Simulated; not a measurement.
One structure, 3 elements: NiGe, GePd, GePt

Plane-wave DFT with scalar-relativistic PAW potentials, cutoff 420 eV, Γ-centred meshes chosen by cell and gap, Gaussian smearing with energies taken to zero width. Every cell was relaxed (cell and atoms) in a run of its own, within the symmetry of its start. Functional: PBE.

All members share space group Pnma and the same sites; only the element on one set of sites changes (Ni, Pd, Pt). Members needn't be the stable form of their composition. Energies over the elements, where given, are against the elements' standard states in the same functional (H₂, N₂, O₂ and halogens uncorrected, Hg as a solid). The first member:

Space group Pnma (No. 62). a = 5.393 Å, b = 3.483 Å, c = 5.846 Å, α = 90.00°, β = 90.00°, γ = 90.00°
```json
{"atom": "Ni", "site": "4c", "symmetry": ".m.", "x": "0.9943", "y": "0.7500", "z": "0.1906"}
{"atom": "Ge", "site": "4c", "symmetry": ".m.", "x": "0.8100", "y": "0.7500", "z": "0.5875"}
```

| compound | V (Å³/atom) | a (Å) | b (Å) | c (Å) | energy over elements (eV/atom) |
| --- | --- | --- | --- | --- | --- |
| NiGe | 13.73 | 5.393 | 3.483 | 5.846 | -0.305 |
| GePt | 16.89 | 5.828 | 3.744 | 6.191 | -0.467 |

Q: Predict the member with Pd.

A: V (Å³/atom) 16.58, a (Å) 5.874, b (Å) 3.558, c (Å) 6.346, energy over elements (eV/atom) -0.456. Interpolating linearly in period between Ni and Pt would give 15.31 Å³/atom (7.7 % too small), with -0.386 eV/atom over the elements. Over the whole series the volume grows at each step down the group; all are metallic on the mesh; binding against the elements strengthens. Pt is hardly larger than Pd here (16.89 against 16.58 Å³/atom), as one expects from the lanthanide contraction and relativistic shrinking of 6s.

Spin-orbit coupling is left out, which matters for the bands of heavy elements. Spin polarisation was left out, and a magnetic state may lie lower.

Run times: 7 timed runs behind this took 1.4 s to 11 min of wall time each (median 17 s), on one thread of Intel Xeon 6975P-C (Granite Rapids) or Intel Xeon Platinum 8259CL (Skylake/Cascade Lake), where recorded. Launch command of the longest: `dft run input.yaml --threads 1 --pin off --max-ram 2560MiB --backend cpu --events-out ev --progress --plain --runs-dir out`. Some hosts were shared with other jobs. The program was a development build.
